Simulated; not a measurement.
The system is CoPd.

```
Pd Co
1.0
     1.34593    0.77707    4.29392
    -1.34593    0.77707    4.29392
     0.00000   -1.55415    4.29392
Pd Co
1 1
Direct
  0.50000 0.50000 0.50000
  0.00000 0.00000 0.00000
```

The cell comes from a database or a generator and needn't be the stable form of this composition.

- Program: an electronic-structure code
- Task: relaxation of cell and atoms
- Functional: PBEsol
- Dispersion: D4
- Potentials or basis: built-in PAW
- Cutoff: 420 eV (not typed: the program's choice for these potentials)
- k mesh: 11 × 11 × 11
- Occupations: fermi-dirac, width 0.05 eV
- Spin: collinear spin, ferromagnetic start
- Starting moments: [0.0, 2.0] μB

At the start: volume 13.47 Å³/atom.

Problem. How do energy, volume and symmetry change on relaxing?

Solution. It ends after 5 steps and the volume is 12.59 Å³/atom (-6.5 %); space group R-3m (No. 166, to 0.05 Å); moment 2.17 μB per cell.

The path:
```tsv
step	energy change (eV)	largest force (eV/Å)	volume (Å³)
1	0.0000	0.0000	26.95
2	-0.0739	0.0000	24.86
3	-0.0768	0.0000	25.23
4	-0.0769	0.0000	25.19
5	-0.0757	0.0000	25.19
```

Final structure:
```
CELL_PARAMETERS angstrom
1.31335 0.75826 4.21502
-1.31335 0.75826 4.21502
0.00000 -1.51653 4.21502
ATOMIC_POSITIONS crystal
Pd 0.50000 0.50000 0.50000
Co 0.00000 0.00000 0.00000
```

Caveat: the plane-wave basis is chosen anew once the cell has moved, so the energies of steps on either side of that aren't comparable; pairwise dispersion overbinds metals, which lowers pressure and volume; the PAW data sets come from PBE, with cores solved anew for the run's functional, which leaves a small shift of forces and pressure.

Time and hardware: the PBEsol+D4 cell relaxation behind this (2 atoms in its input) took 41 s of wall time on 2 threads of Arm Neoverse V2, with a peak memory of 0.43 GiB. The command was `dft run input.yaml --threads 2 --pin off --max-ram 5632MiB --backend cpu --events-out ev --progress --plain --runs-dir out`. The host was shared, so the time is rough. The program was a development build.
